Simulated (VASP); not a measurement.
Set up this calculation in VASP 6.6.1, as the native input.

- Task: single point
- Functional: PBEsol
- Potentials or basis: VASP PAW PBE potentials, release 64 (Cu, S)
- Cutoff: 520 eV
- k mesh: 16 × 16 × 16
- Occupations: gaussian, width 0.15 eV
- Spin: no spin polarisation
- Dipole correction: no
- Further INCAR settings: ALGO = Normal; EDIFF = 1e-06; NBANDS = 16

The structure of CuS lies in POSCAR:

```
CuS
1.0
    0.0000000000      2.5800301133      2.5800301133
    2.5800301133      0.0000000000      2.5800301133
    2.5800301133      2.5800301133      0.0000000000
Cu S
1 1
Direct
    0.2500000000      0.2500000000      0.2500000000
    0.0000000000      0.0000000000      0.0000000000
```

Measurements of this composition are mostly on another form, of space group No. 194.

One way to write it, as run:

INCAR

```
SYSTEM = CuS
ALGO = Normal
EDIFF = 1E-6
ENCUT = 520
GGA = PS
ISIF = 2
ISMEAR = 0
LASPH = .True.
LCHARG = .True.
LELF = .True.
LREAL = .False.
LVHAR = .True.
LWAVE = .False.
NBANDS = 16
NELM = 100
PREC = Accurate
SIGMA = 0.15
```

KPOINTS

```
k-points
0
Gamma
  16 16 16
  0 0 0
```

Potentials or basis: VASP PAW PBE potentials, release 64 (Cu, S).

Launch:

```console
$ cat potpaw_PBE.64/Cu/POTCAR potpaw_PBE.64/S/POTCAR > POTCAR
$ mpirun -np 1 vasp_std > vasp.out
```

Results of the run:

* Pressure: -1.9 GPa
* Band gap on the k mesh: none (metal or under the smearing width)

Caveat: the PAW data sets were made with another functional, which shifts forces and pressure a little; the run has no spin polarisation.

Run time: 46 s on 1 thread of Intel(R) Xeon(R) Platinum 8559C (Emerald Rapids) (shared host), peak memory 0.21 GiB.
